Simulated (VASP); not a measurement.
Write the native input for VASP 6.6.1 that does the following.

- Task: relaxation of cell and atoms
- Functional: PBE
- Potentials or basis: VASP PAW PBE potentials, release 64 (Mn_pv, Cl)
- Cutoff: 600 eV
- k mesh: 7 × 7 × 7
- Occupations: fermi-dirac, width 0.05 eV
- Spin: collinear spin, ferromagnetic start
- Starting moments: [4.0, 0.0, 0.0] μB
- Further INCAR settings: ALGO = Normal; EDIFF = 1e-06; IBRION = 2; EDIFFG = -0.01; NSW = 60; ISIF = 3

The structure of MnCl2 (Scacchite) lies in POSCAR:

```
MnCl2
1.0
    1.8430000000      1.0640565461      5.8233333333
   -1.8430000000      1.0640565461      5.8233333333
    0.0000000000     -2.1281130922      5.8233333333
Mn Cl
1 2
Direct
    0.0000000000      0.0000000000      0.0000000000
    0.7500000000      0.7500000000      0.7500000000
    0.2500000000      0.2500000000      0.2500000000
```

One way to write it, as run:

INCAR

```
ALGO     = Normal         # electronic algorithm
EDIFF    = 1E-6           # SCF threshold, eV
EDIFFG   = -0.01          # ionic threshold
ENCUT    = 600            # plane-wave cutoff, eV
GGA      = PE             # functional
IBRION   = 2              # ionic algorithm
ISIF     = 3              # what is computed and relaxed
ISMEAR   = -1             # smearing method
ISPIN    = 2              # spin polarisation
LASPH    = T              # aspherical terms in the spheres
LCHARG   = F              # write CHGCAR
LMAXMIX  = 4              # l up to which the mixer works
LORBIT   = 11             # projections on sites
LREAL    = F              # projectors in reciprocal space
LWAVE    = F              # write WAVECAR
MAGMOM   = 4 0 0          # initial moments
NELM     = 100            # most SCF steps
NSW      = 60             # ionic steps
PREC     = Accurate       # precision mode
SIGMA    = 0.05           # smearing width, eV
```

KPOINTS

```
k-points
0
Gamma
  7 7 7
```

Potentials or basis: VASP PAW PBE potentials, release 64 (Mn_pv, Cl).

Launch:

```sh
$ cat potpaw_PBE.64/Mn_pv/POTCAR potpaw_PBE.64/Cl/POTCAR > POTCAR
$ mpirun -np 1 vasp_std > vasp.out
```

It gave:

```yaml
Relaxed_volume: 26.03 Å³/atom
Relaxed_cell: a = 6.879 Å, b = 6.879 Å, c = 6.879 Å, α = 31.32°, β = 31.32°, γ = 31.32°
Space_group_after_relaxing_to_0.05_Å: R-3m (No. 166)
Energy_gained_by_relaxing: 25.5 meV/atom
Ionic_steps: 21
Pressure_after_relaxing: 0.0 GPa
Band_gap_on_the_k_mesh: 1.80 eV, indirect (least direct gap 1.88 eV)
Net_moment: 5.00 μB per cell
Site_moments: Mn +4.46; Cl +0.10 μB
Valence_electrons_inside_the_program's_atomic_spheres: Mn 11.25; Cl 5.13
```

Caveat: an odd mesh through Γ misses points on the zone boundary, where band edges often lie; a cell with one magnetic atom can't hold antiferromagnetic order, which such compounds often take.

Run time: 64 min on 1 thread of Intel(R) Xeon(R) Platinum 8488C (Sapphire Rapids), on a shared host, peak memory 0.54 GiB.
